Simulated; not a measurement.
**HfGe2: a short molecular-dynamics run**

Aim: set HfGe2 (a database structure, 6 atoms, not relaxed) in motion for 60 steps of 2 fs under a Langevin thermostat and barostat at 2000 K and 10 GPa, and see how temperature, energy and positions respond.

Method: DFT PBE, plane waves, PAW, scalar-relativistic, no spin polarisation.

**1. The starting structure**

The cell holds 6 atoms (Ge4Hf2): a = 3.794 Å, b = 7.698 Å, c = 3.759 Å, α = 90.00°, β = 90.00°, γ = 75.73°.

As a file:

```xyz
6
Lattice="3.7943 0.0000 0.0000 1.8972 -7.4605 0.0000 0.0000 0.0000 -3.7589" Properties=species:S:1:pos:R:3 pbc="T T T"
Hf    1.8972   -5.8789   -2.8192
Hf    3.7943   -1.5816   -0.9397
Ge    3.7943   -3.7303   -2.8192
Ge    1.8972   -3.7303   -0.9397
Ge    1.8972   -0.8803   -2.8192
Ge    3.7943   -6.5802   -0.9397
```

**2. Dynamics**

File input.yaml:

```yaml
crystal:
  lattice:
    - [3.794303, -1.3e-07, 0.0]
    - [1.89715125, -7.46051806, 0.0]
    - [0.0, 0.0, -3.7589]
  atoms:
    - { symbol: Hf, position: [0.106, 0.788, 0.75] }
    - { symbol: Hf, position: [0.894, 0.212, 0.25] }
    - { symbol: Ge, position: [0.75, 0.5, 0.75] }
    - { symbol: Ge, position: [0.25, 0.5, 0.25] }
    - { symbol: Ge, position: [0.441, 0.118, 0.75] }
    - { symbol: Ge, position: [0.559, 0.882, 0.25] }
kpoints:
  mp_grid: { grid: [4, 2, 4] }
magnetization:
  spin_polarized: false
scf:
  occupations: { method: fermi_dirac, width: 0.05 }
hamiltonian:
  pseudopotentials: { kind: paw }
  xc: pbe
basis:
  ecutwfc: 420
md:
  timestep: 2.0
  n_steps: 60
  ensemble: npt_langevin
  temperature: 2000.0
  initial_velocities: maxwell_boltzmann
  seed: 332873
  pressure: 10.0
```

The run is started by

```sh
dft run input.yaml --threads 2 --pin off --max-ram 2560MiB --backend cpu --events-out ev --progress --plain --runs-dir out
```

Standard output, cut to the lines that bear on the results:

```text
Warning: md: disabling space-group detection — thermal motion breaks the input geometry's symmetry, so no spatial operation reduces the k-mesh or symmetrises the density; time reversal is kept, so that k and −k are solved as one point where they differ and the mesh holds both, and exact [...]
Warning: RAYON_NUM_THREADS=2 ignored (pool sized by the plan → 2); use --threads N
[...]
Pseudopotentials: kind: paw
Pseudopotential: Hf, paw, valence charge 26, recommended cutoff 420 eV (normal), Hf.paw
Pseudopotential: Ge, paw, valence charge 14, recommended cutoff 420 eV (normal), Ge.paw
Functional definition: PBE
[...]
Crystal: 6 atoms, lattice volume = 106.405 Å³
Basis set: ecut = 420 eV (smoothed over ±3.0 %; plane waves to 437.0 eV, density to 1747.9 eV), 2231 PW (Γ), exchange–correlation on 54×108×54 points (8 copies of the dense FFT grid, shifted against one another)
Bands: 65, of which v1, the nominal top of the filled ones, is band 54 counted from 1 (53 counted from 0)
Symmetry: 1 space group operations
k-points: 20 of 32 (time reversal used)
[...]
SCF iter   1: F=—  HF=-48625.372074 eV  |F-HF|=—  |Δ(HF+E_count)|=         —  Δρ=2.71e-3  dr2=1.01e-2  ethr=1.77e-3  ⟨swp⟩=5.4  Hψ=4292  notcnv=0
[...]
md step     0: t =     0.00 fs  T =  1666.7 K  F+E_penalty+E_count = -48625.37186024 eV  E_kin = 1.292600 eV  conserved = -48618.24237200 eV  P_inst = 4.3482 GPa  V = 106.4049 Å³  selection 1  (10 SCF iters)
[...]
md step     3: t =     6.00 fs  T =  1714.7 K  F+E_penalty+E_count = -48625.29164694 eV  E_kin = 1.329814 eV  conserved = -48618.24227030 eV  P_inst = 4.8707 GPa  V = 106.3030 Å³  selection 1  (8 SCF iters)
[...]
md step     6: t =    12.00 fs  T =  1528.2 K  F+E_penalty+E_count = -48625.14519195 eV  E_kin = 1.185218 eV  conserved = -48618.24209860 eV  P_inst = 5.5788 GPa  V = 106.1614 Å³  selection 1  (7 SCF iters)
[...]
md step     9: t =    18.00 fs  T =  1519.7 K  F+E_penalty+E_count = -48624.95047016 eV  E_kin = 1.178607 eV  conserved = -48618.24194956 eV  P_inst = 6.5244 GPa  V = 106.1782 Å³  selection 1  (7 SCF iters)
[...]
md step    11: t =    22.00 fs  T =  1474.0 K  F+E_penalty+E_count = -48624.79739711 eV  E_kin = 1.143210 eV  conserved = -48618.24216249 eV  P_inst = 7.0389 GPa  V = 106.3404 Å³  selection 1  (7 SCF iters)
md step    12: t =    24.00 fs  T =  1501.6 K  F+E_penalty+E_count = -48624.71423177 eV  E_kin = 1.164570 eV  conserved = -48618.24201970 eV  P_inst = 7.4077 GPa  V = 106.3759 Å³  selection 1  (7 SCF iters)
```

**3. More of the same log**

Output, continued, cut to the lines that bear on the results:

```text
md step    13: t =    26.00 fs  T =  1311.0 K  F+E_penalty+E_count = -48624.63761531 eV  E_kin = 1.016785 eV  conserved = -48618.24177091 eV  P_inst = 7.6576 GPa  V = 106.3364 Å³  selection 1  (7 SCF iters)
[...]
md step    25: t =    50.00 fs  T =  1921.6 K  F+E_penalty+E_count = -48624.62859327 eV  E_kin = 1.490302 eV  conserved = -48618.24271675 eV  P_inst = 11.2702 GPa  V = 103.6311 Å³  selection 1  (7 SCF iters)
[...]
md step    37: t =    74.00 fs  T =  1854.4 K  F+E_penalty+E_count = -48624.19850655 eV  E_kin = 1.438179 eV  conserved = -48618.24281181 eV  P_inst = 18.5487 GPa  V = 99.4945 Å³  selection 1  (5 SCF iters)
[...]
md step    49: t =    98.00 fs  T =  1702.6 K  F+E_penalty+E_count = -48623.95912788 eV  E_kin = 1.320495 eV  conserved = -48618.24268436 eV  P_inst = 19.8188 GPa  V = 98.5815 Å³  selection 1  (7 SCF iters)
[...]
  atom   2  Hf     2.13107771    -1.87353645     0.78866923
  atom   3  Ge     0.10035219     1.31466139     0.91721576
  atom   4  Ge     0.19976627     1.19553705    -1.12236454
  atom   5  Ge    -2.25806104     0.95442905     0.11607471
  atom   6  Ge     1.90367463    -1.62008820    -1.83446405
[...]
--- Stress (GPa, compression-positive) ---
       22.487971      -1.984852      -0.988455
       -1.984852       6.858473       0.453153
       -0.988455       0.453153      24.073123
  P = ⅓ Tr σ = 17.8065 GPa (178.065 kbar)
--- MD trajectory: 60 steps, t = 0.0 → 120.0 fs ---
  final state: T = 1152.5 K   F+E_penalty+E_count = -48623.84557028 eV   E_kin = 0.893825 eV
  conserved energy: peak-to-peak 2.238e-3 eV (3.730e-4 eV/atom) over 120.0 fs
  cell: V = 99.0868 Å³ at the end; means of 61 rows, the approach among them: V = 102.2301 Å³, P_inst = 13.6248 GPa
  mean static stress (GPa): xx 13.0420  yy 8.1147  zz 15.7990  yz 1.4723  xz -0.2540  xy -0.1192
  the result is of one more SCF, on plane waves selected at the last cell: its energy does not rank with the rows'
```

Wall time 6.9 min (2 threads of an Arm CPU, shared host); peak memory 0.58 GiB.

**4. What the atoms did**

One step in 3; energies are changes from step 0; msd is the mean square displacement from the start, the centre of mass held:

| time (fs) | T (K) | potential energy change (meV/atom) | conserved energy change (meV/atom) | volume (Å³/atom) | pressure (GPa) | msd Ge (Å²) | msd Hf (Å²) |
| --- | --- | --- | --- | --- | --- | --- | --- |
| 0.0 | 1667 | 0.0 | 0.00 | 17.73 | 4.3 | 0.000 | 0.000 |
| 6.0 | 1715 | 13.4 | 0.02 | 17.72 | 4.9 | 0.002 | 0.000 |
| 12.0 | 1528 | 37.8 | 0.05 | 17.69 | 5.6 | 0.009 | 0.001 |
| 18.0 | 1520 | 70.2 | 0.07 | 17.70 | 6.5 | 0.019 | 0.002 |
| 24.0 | 1502 | 109.6 | 0.06 | 17.73 | 7.4 | 0.031 | 0.002 |
| 30.0 | 1233 | 143.2 | 0.13 | 17.70 | 8.3 | 0.042 | 0.003 |
| 36.0 | 1065 | 155.7 | 0.16 | 17.62 | 9.1 | 0.048 | 0.004 |
| 42.0 | 1162 | 147.6 | 0.05 | 17.49 | 9.8 | 0.048 | 0.004 |
| 48.0 | 1967 | 128.8 | -0.09 | 17.33 | 11.0 | 0.044 | 0.005 |
| 54.0 | 1970 | 119.2 | -0.10 | 17.14 | 12.1 | 0.041 | 0.005 |
| 60.0 | 2506 | 124.3 | -0.21 | 17.02 | 13.8 | 0.040 | 0.007 |
| 66.0 | 2077 | 149.8 | -0.18 | 16.84 | 15.5 | 0.045 | 0.008 |
| 72.0 | 1805 | 184.3 | -0.09 | 16.64 | 17.8 | 0.050 | 0.008 |
| 78.0 | 1839 | 215.4 | -0.03 | 16.48 | 19.8 | 0.056 | 0.007 |
| 84.0 | 1835 | 232.6 | -0.03 | 16.39 | 20.8 | 0.060 | 0.005 |
| 90.0 | 1857 | 240.2 | -0.02 | 16.38 | 20.8 | 0.065 | 0.006 |
| 96.0 | 1740 | 236.3 | -0.02 | 16.42 | 20.0 | 0.068 | 0.008 |
| 102.0 | 1397 | 238.4 | -0.01 | 16.44 | 19.4 | 0.067 | 0.014 |
| 108.0 | 1348 | 255.2 | 0.02 | 16.44 | 19.6 | 0.066 | 0.021 |
| 114.0 | 1201 | 267.2 | 0.07 | 16.44 | 19.7 | 0.064 | 0.028 |
| 120.0 | 1152 | 254.4 | 0.08 | 16.51 | 18.8 | 0.059 | 0.036 |

time (fs), T (K) and a bar:
```
      0.0       1667 #############
      6.0       1715 ##############
     10.0       1555 ##########
     16.0       1517 ##########
     20.0       1481 #########
     26.0       1311 #####
     32.0       1060 
     36.0       1065 
     42.0       1162 ##
     46.0       1673 #############
     52.0       1756 ###############
     58.0       2480 ##############################
     62.0       2206 ########################
     68.0       1615 ############
     74.0       1854 #################
     78.0       1839 ################
     84.0       1835 ################
     88.0       1877 #################
     94.0       1729 ##############
    100.0       1535 ##########
    104.0       1397 #######
    110.0       1236 ####
    114.0       1201 ###
    120.0       1152 ##
```

**5. Frames from the trajectory**

Positions (Å) and forces (eV/Å):

```xyz
6
Lattice="3.791 0.000 0.000 1.896 -7.454 0.000 0.000 0.000 -3.756" Properties=species:S:1:pos:R:3:forces:R:3 pbc="T T T" time_fs=16.0 T=1517 dE=0.3528
Hf    1.875   -5.830   -2.824    0.125   -0.016   -0.670
Hf    3.810   -1.598   -0.957   -0.294    0.665    0.015
Ge    3.736   -3.670   -2.735    0.306   -0.410   -0.455
Ge    1.913   -3.647   -0.909   -0.244   -0.472    0.019
Ge    1.877   -0.777   -2.870    0.203   -1.269   -0.314
Ge    3.792   -6.686   -1.085   -0.096    1.501    1.405
6
Lattice="3.792 0.000 0.000 1.896 -7.455 0.000 0.000 0.000 -3.756" Properties=species:S:1:pos:R:3:forces:R:3 pbc="T T T" time_fs=30.0 T=1233 dE=0.8589
Hf    1.858   -5.784   -2.847    0.322    0.134   -0.911
Hf    3.817   -1.573   -0.995   -0.141    1.239    0.538
Ge    3.698   -3.589   -2.647    0.489   -1.089   -1.337
Ge    1.900   -3.591   -0.910   -0.333   -0.667    0.310
Ge    1.915   -0.717   -2.908   -0.045   -2.030   -1.264
Ge    3.801   -6.726   -1.193   -0.292    2.413    2.664
6
Lattice="3.774 0.000 0.000 1.887 -7.420 0.000 0.000 0.000 -3.738" Properties=species:S:1:pos:R:3:forces:R:3 pbc="T T T" time_fs=44.0 T=1428 dE=0.8452
Hf    1.840   -5.715   -2.866    0.515   -0.013   -0.791
Hf    3.789   -1.539   -1.034   -0.190    1.872    0.910
Ge    3.653   -3.509   -2.597    0.305   -1.714   -1.889
Ge    1.811   -3.560   -0.878    0.093   -0.516    0.200
Ge    1.910   -0.724   -2.938   -0.159   -1.255   -0.564
Ge    3.801   -6.602   -1.200   -0.564    1.626    2.133
6
Lattice="3.742 0.000 0.000 1.871 -7.358 0.000 0.000 0.000 -3.707" Properties=species:S:1:pos:R:3:forces:R:3 pbc="T T T" time_fs=60.0 T=2506 dE=0.7460
Hf    1.798   -5.620   -2.865    0.675   -0.758   -0.117
Hf    3.758   -1.489   -1.022   -1.058    2.129    0.251
Ge    3.612   -3.439   -2.585   -0.140   -1.784   -1.844
Ge    1.694   -3.569   -0.844    0.718    0.072   -0.092
Ge    1.817   -0.815   -2.979    0.556    0.286    1.128
Ge    3.754   -6.343   -1.096   -0.751    0.054    0.673
6
Lattice="3.706 0.000 0.000 1.853 -7.287 0.000 0.000 0.000 -3.672" Properties=species:S:1:pos:R:3:forces:R:3 pbc="T T T" time_fs=76.0 T=1844 dE=1.2381
Hf    1.757   -5.545   -2.854    0.716   -1.652    1.855
Hf    3.693   -1.426   -1.009   -2.026    1.261   -0.773
Ge    3.576   -3.441   -2.616   -0.440   -0.875   -0.852
Ge    1.615   -3.577   -0.769    0.941    1.108   -1.148
Ge    1.708   -0.915   -2.979    1.634    1.270    2.010
Ge    3.681   -6.124   -0.944   -0.824   -1.113   -1.093
6
Lattice="3.695 0.000 0.000 1.848 -7.265 0.000 0.000 0.000 -3.661" Properties=species:S:1:pos:R:3:forces:R:3 pbc="T T T" time_fs=90.0 T=1857 dE=1.4411
Hf    1.771   -5.560   -2.817   -0.428   -1.182    2.940
Hf    3.631   -1.344   -1.028   -0.998   -0.043   -0.842
Ge    3.581   -3.501   -2.669   -0.458    0.163   -0.091
Ge    1.612   -3.599   -0.771    0.770    1.466   -1.325
Ge    1.722   -0.952   -2.972    0.850    1.317    1.904
Ge    3.598   -6.021   -0.805    0.263   -1.721   -2.585
6
Lattice="3.700 0.000 0.000 1.850 -7.275 0.000 0.000 0.000 -3.666" Properties=species:S:1:pos:R:3:forces:R:3 pbc="T T T" time_fs=104.0 T=1397 dE=1.4598
Hf    1.783   -5.602   -2.766   -1.843   -0.498    2.331
Hf    3.594   -1.260   -1.070    0.835   -1.086   -0.356
Ge    3.564   -3.564   -2.741   -0.089    0.904    0.481
Ge    1.648   -3.610   -0.801    0.369    1.333   -1.198
Ge    1.809   -0.942   -2.973   -0.909    1.165    1.346
Ge    3.520   -6.008   -0.765    1.637   -1.818   -2.604
6
Lattice="3.705 0.000 0.000 1.853 -7.285 0.000 0.000 0.000 -3.671" Properties=species:S:1:pos:R:3:forces:R:3 pbc="T T T" time_fs=120.0 T=1152 dE=1.5263
Hf    1.768   -5.655   -2.704   -2.077    0.029    1.135
Hf    3.561   -1.199   -1.100    2.131   -1.874    0.789
Ge    3.543   -3.621   -2.831    0.100    1.315    0.917
Ge    1.664   -3.624   -0.838    0.200    1.196   -1.122
Ge    1.875   -0.900   -2.917   -2.258    0.954    0.116
Ge    3.480   -6.049   -0.767    1.904   -1.620   -1.834
```

**6. What came out**

| quantity | value |
| --- | --- |
| length | 60 steps of 2 fs |
| temperature, first and last step | 1667 and 1152 K |
| temperature, second half | mean 1685 K, from 948 to 2506 K |
| potential energy, second half | +220 meV/atom from the start |
| largest change of the conserved energy | 0.21 meV/atom |
| volume, first and last step | 17.73 and 16.51 Å³/atom |
| mean square displacement, second half | Ge 0.059, Hf 0.013 Å² |

**Reading.** Against a set 2000 K the second half averages 1685 K, going from 2506 to 1152 K over that half; 220 meV/atom has gone into potential energy, and a thermostat that acts over some 100 fs has not made it up in 120 fs. The conserved energy strays from its start by at most 0.21 meV/atom, 0.1 % of the mean kinetic energy, so a step of 2 fs is short enough over this time. No atom gets farther than 0.33 Å from its start, with the drift of the whole removed, against a typical distance of 2.7 Å between sites at the start. The volume changes by -6.9 % from first to last step, and is still moving at the end, so it is no equilibrium value. A run of 120 fs with 6 atoms shows the motion but fixes no equilibrium value.
